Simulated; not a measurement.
Runs of the program on CsBr. Symmetry: Fm-3m, No. 225, cubic system. The conventional cell has a = 7.322 Å, b = 7.322 Å, c = 7.322 Å, α = 90.00°, β = 90.00°, γ = 90.00°. Cs (site symmetry m-3m) has 6 Br at 3.66 Å as nearest neighbours. Br (site symmetry m-3m) has 6 Cs at 3.66 Å as nearest neighbours. The cell comes from a database or a generator and needn't be the stable form of this composition.

```csv
task,level,cell,cutoff (eV),smearing,gap on the mesh (eV),pressure (GPa),relaxed volume (Å³/atom)
relaxation of cell and atoms,PBEsol+D4,relaxed,-,fermi-dirac 0.05 eV,4.39,0.0,45.46
relaxation of cell and atoms,BLYP,relaxed,-,fermi-dirac 0.05 eV,4.08,0.0,54.02
relaxation of cell and atoms,PBEsol+D3(BJ),relaxed,-,fermi-dirac 0.05 eV,(a),0.0,(c)
single point,PBEsol,as given,104,gaussian 0.02 eV,4.22,-0.6,-
relaxation of cell and atoms,LDA,relaxed,-,fermi-dirac 0.05 eV,(b),0.0,43.34
```

Alike in all rows: potentials or basis all-electron LAPW, scalar-relativistic; no spin polarisation; k mesh 6 × 6 × 6; basis error allowed 0.001 eV/atom.

Fill in the values left out.

(a) 4.46; (b) 4.23; (c) 44.08.

Caveats: spin-orbit coupling is left out, which moves the levels of the heavy elements.

A k mesh can miss the band edges, and the runs leave out spin-orbit coupling on Br, Cs.

Not every run made on this cell is shown here.

Wall-clock times with 2 atoms in the input: PBEsol single point, 3.6 s; BLYP cell relaxation, 22 s; LDA cell relaxation, 23 s; PBEsol+D4 cell relaxation, 27 s; PBEsol+D3(BJ) cell relaxation, 27 s. They ran on one thread of various AMD EPYC and Arm Neoverse processors. This isn't a like-for-like benchmark. The hosts were shared, and the program was a development build.
